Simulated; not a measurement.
An 8-atom cell of CdSnAs₂ (I-42d) from a materials database at its r2SCAN geometry, run at 3 levels of theory. (Simulation; spin polarisation is off.)

The LDA input:
```yaml
crystal:
  lattice:
    - [-3.0717142544, 3.0717142544, 6.0150410449]
    - [3.0717142544, -3.0717142544, 6.0150410449]
    - [3.0717142544, 3.0717142544, -6.0150410449]
  atoms:
    - { symbol: Cd, position: [0.0, 0.0, 0.0] }
    - { symbol: Cd, position: [0.75, 0.25, 0.5] }
    - { symbol: Sn, position: [0.25, 0.75, 0.5] }
    - { symbol: Sn, position: [0.5, 0.5, 0.0] }
    - { symbol: As, position: [0.6204724359, 0.625, 0.4954724359] }
    - { symbol: As, position: [0.375, 0.8704724359, 0.9954724359] }
    - { symbol: As, position: [0.1295275641, 0.125, 0.5045275641] }
    - { symbol: As, position: [0.875, 0.3795275641, 0.0045275641] }
kpoints:
  mp_grid: { grid: [6, 6, 6] }
  band_path:
    path:
      - [0.0, 0.0, 0.0]
      - [0.0, 0.0, 0.5]
      - [0.25, 0.25, 0.25]
      - [0.0, 0.5, 0.0]
      - [0.5, 0.5, -0.5]
      - [0.3151965244, 0.6848034756, -0.3151965244]
      - [-0.3151965244, 0.3151965244, 0.3151965244]
      - [-0.1303930489, 0.1303930489, 0.5]
      - [0.5, 0.5, -0.1303930489]
      - [-0.0315196524, 0.0315196524, 0.0315196524]
    npoints: 1
hamiltonian:
  xc: lda
scf:
  occupations: { method: fermi_dirac, width: 0.02 }
  n_extra_bands: 6
output:
  forces: true
  stress: true
  eigenvalues: true
```

Main results, then, where recorded, the levels near the gap in eV from the Fermi energy (columns number the bands from 0), one row a point of the path (Γ, X, P, N, M, S, S₀, R, G, S₀–Γ (0.90)):
```
Crystal: 8 atoms, lattice volume = 227.018 Å³
Symmetry: 8 space group operations
Space group: I-42d (ITA 122)
```
```
Basis set: ecut = 420 eV, 4445 PW (Γ)
Bands: 70, of which v1, the nominal top of the filled ones, is band 64 counted from 1 (63 counted from 0)
k-points: 30 of 216 (time reversal used)
Free energy (F): -47090.067730 eV
Internal energy: -47090.067608 eV  (E = F + TS)
E sigma→0 (E₀):  -47090.067669 eV
Entropy (-TS):   -0.000122 eV (-0.015 meV/atom)
Fermi energy:    7.814816 eV
--- Forces (eV/Å), atoms counted from 1 ---
  atom   1  Cd      0.00000      0.00000      0.00000
  atom   2  Cd      0.00000      0.00000      0.00000
  atom   3  Sn      0.00000      0.00000      0.00000
  atom   4  Sn      0.00000      0.00000      0.00000
  atom   5  As      0.00000      0.18346      0.00000
  atom   6  As      0.18346      0.00000      0.00000
  atom   7  As      0.00000    -0.18346      0.00000
  atom   8  As    -0.18346      0.00000      0.00000
--- Stress (GPa, compression-positive) ---
       -2.435993       0.000000       0.000000
        0.000000      -2.435993       0.000000
        0.000000       0.000000      -2.312963
  P = ⅓ Tr σ = -2.3950 GPa (-23.950 kbar)
```
```tsv
band_61	band_62	band_63	band_64	band_65	band_66
-0.633	-0.069	-0.069	0.050	1.297	1.732
-1.009	-0.627	-0.627	0.504	0.504	2.290
-0.989	-0.929	-0.929	1.200	1.200	1.900
-1.502	-1.283	-0.765	1.760	2.069	2.445
-1.598	-1.087	-1.087	1.365	1.365	1.415
-1.663	-0.984	-0.671	1.430	1.889	1.891
-1.663	-0.984	-0.671	1.430	1.889	1.891
-1.106	-0.943	-0.943	0.881	0.881	2.816
-1.106	-0.943	-0.943	0.881	0.881	2.816
-0.866	-0.109	0.009	0.164	1.356	1.783
```

The LDA gap is indirect, 0.04 eV (S₀–Γ (0.90 of the way from S₀) to Γ), below the direct gap of 0.12 eV at Γ. (With 0.02 eV of smearing so small a gap leaves both edges partly filled, and it could close between the points sampled.)

HSE06. Against the first input these blocks differ (the band path and keys that only write files left aside):
```yaml
kpoints:
  mp_grid: { grid: [4, 4, 4] }
hamiltonian:
  xc: hse06
```

```
Basis set: ecut = 420 eV, 4445 PW (Γ)
Bands: 70, of which v1, the nominal top of the filled ones, is band 64 counted from 1 (63 counted from 0)
k-points: 13 of 64 (time reversal used)
Exchange kernel: α = 0.2500, screened, ω = 0.2079 Å⁻¹, Wigner–Seitz truncation, v(0) = 1046.8552 eV·Å³, q-mesh 4×4×4
hybrid outer 1: dexx = +4.716e-2 eV, tail = 3.35e-4 eV
hybrid outer 2: dexx = +4.658e-6 eV, tail = 1.55e-7 eV, Δε = 3.49e-3 eV, ΔF = 6.52e-3 eV/Å
hybrid outer 3: dexx = +4.351e-9 eV, tail = 4.06e-10 eV, Δε = 1.85e-4 eV, ΔF = 1.68e-4 eV/Å
Free energy (F): -48003.481926 eV
Internal energy: -48003.481888 eV  (E = F + TS)
E sigma→0 (E₀):  -48003.481907 eV
Entropy (-TS):   -0.000038 eV (-0.005 meV/atom)
Fermi energy:    7.901871 eV
--- Forces (eV/Å), atoms counted from 1 ---
  atom   1  Cd      0.00000      0.00000      0.00000
  atom   2  Cd      0.00000      0.00000      0.00000
  atom   3  Sn      0.00000      0.00000      0.00000
  atom   4  Sn      0.00000      0.00000      0.00000
  atom   5  As      0.00000    -0.07634      0.00000
  atom   6  As    -0.07634      0.00000      0.00000
  atom   7  As      0.00000      0.07634      0.00000
  atom   8  As      0.07634      0.00000      0.00000
--- Stress (GPa, compression-positive) ---
       -0.040527       0.000000       0.000000
        0.000000      -0.040527       0.000000
        0.000000       0.000000      -0.016486
  P = ⅓ Tr σ = -0.0325 GPa (-0.325 kbar)
```
```tsv
band_61	band_62	band_63	band_64	band_65	band_66
-0.225	-0.225	-0.107	0.107	1.812	2.336
-1.237	-0.851	-0.851	1.135	1.135	3.020
-1.214	-1.141	-1.141	1.769	1.769	2.635
-1.774	-1.496	-0.980	2.396	2.715	3.071
-1.857	-1.350	-1.350	1.880	1.880	1.971
-1.950	-1.194	-0.893	1.981	2.508	2.584
-1.950	-1.194	-0.893	1.981	2.508	2.584
-1.325	-1.146	-1.146	1.489	1.489	3.567
-1.325	-1.146	-1.146	1.489	1.489	3.567
-0.591	-0.266	-0.148	0.471	1.874	2.390
```

With HSE06 the gap is 0.21 eV and direct, at Γ. The mean stress, 0.0 GPa, is small, and the program warns that its thresholds are loose for a hybrid's stress.

Question: Another run on the same cell gave
```
Basis set: ecut = 420 eV, 4445 PW (Γ)
Bands: 70, of which v1, the nominal top of the filled ones, is band 64 counted from 1 (63 counted from 0)
k-points: 13 of 64 (time reversal used)
hybrid outer 1: dexx = +8.377e-2 eV, tail = 3.99e-4 eV
hybrid outer 2: dexx = +6.545e-6 eV, tail = 2.37e-7 eV, Δε = 4.83e-3 eV, ΔF = 5.34e-3 eV/Å
hybrid outer 3: dexx = +1.152e-8 eV, tail = 4.05e-9 eV, Δε = 2.41e-4 eV, ΔF = 2.30e-4 eV/Å
Free energy (F): -48000.501729 eV
Fermi energy:    7.493311 eV
--- Forces (eV/Å), atoms counted from 1 ---
  atom   1  Cd      0.00000      0.00000      0.00000
  atom   2  Cd      0.00000      0.00000      0.00000
  atom   3  Sn      0.00000      0.00000      0.00000
  atom   4  Sn      0.00000      0.00000      0.00000
  atom   5  As      0.00000    -0.08679      0.00000
  atom   6  As    -0.08679      0.00000      0.00000
  atom   7  As      0.00000      0.08679      0.00000
  atom   8  As      0.08679      0.00000      0.00000
--- Stress (GPa, compression-positive) ---
       -0.229706       0.000000       0.000000
        0.000000      -0.229706       0.000000
        0.000000       0.000000      -0.202582
  P = ⅓ Tr σ = -0.2207 GPa (-2.207 kbar)
```
```tsv
band_61	band_62	band_63	band_64	band_65	band_66
-0.118	-0.118	0.000	0.736	2.528	3.076
-1.168	-0.780	-0.780	1.832	1.832	3.758
-1.148	-1.074	-1.074	2.486	2.486	3.359
-1.734	-1.433	-0.920	3.140	3.467	3.814
-1.805	-1.296	-1.296	2.597	2.597	2.704
-1.913	-1.125	-0.825	2.704	3.244	3.331
-1.913	-1.125	-0.825	2.704	3.244	3.331
-1.253	-1.074	-1.074	2.181	2.181	4.320
-1.253	-1.074	-1.074	2.181	2.181	4.320
-0.419	-0.159	-0.044	1.038	2.591	3.131
```
Which level of theory and mesh gave it?

Answer: It is PBE0, judged by the exchange loop and the size of the gap (a near hybrid could fit too), on 4×4×4; the blocks that differ from the first input, but for the band path:
```yaml
kpoints:
  mp_grid: { grid: [4, 4, 4] }
hamiltonian:
  xc: pbe0
scf:
  occupations: { method: fixed }
  n_extra_bands: 6
```
PBE0 gives a direct gap of 0.74 eV at Γ. The mean stress, -0.2 GPa, is small, and the program warns that its thresholds are loose for a hybrid's stress.

Small level splittings and stresses of the hybrids carry the error of their coarser meshes.

Totals of different functionals can't be compared.

No spin-orbit coupling is included; it can move band edges with weight on the heavy atoms by tenths of an eV.

Wall-clock times with 8 atoms in the input: LDA single point, 23 s on 2 threads; PBE band structure, 48 s on 2 threads; PBE relaxation, 77 s on 2 threads; PBE0 single point, 2.2 min on one NVIDIA H100 GPU, with 2 threads; HSE06 single point, 2.4 min on one NVIDIA H100 GPU, with 2 threads; r2SCAN relaxation, 2.9 min on 2 threads. They ran on 2 threads of AMD EPYC 7R13 (Zen 3), plus one NVIDIA H100 GPU for 2 of the runs. Launch command of the longest: `dft run input.yaml --threads 2 --pin off --max-ram 29491MiB --backend cpu --events-out ev --progress --plain --runs-dir out`. Each time covers all that its run computed. The hosts were shared, so the times are rough. The program was a development build.
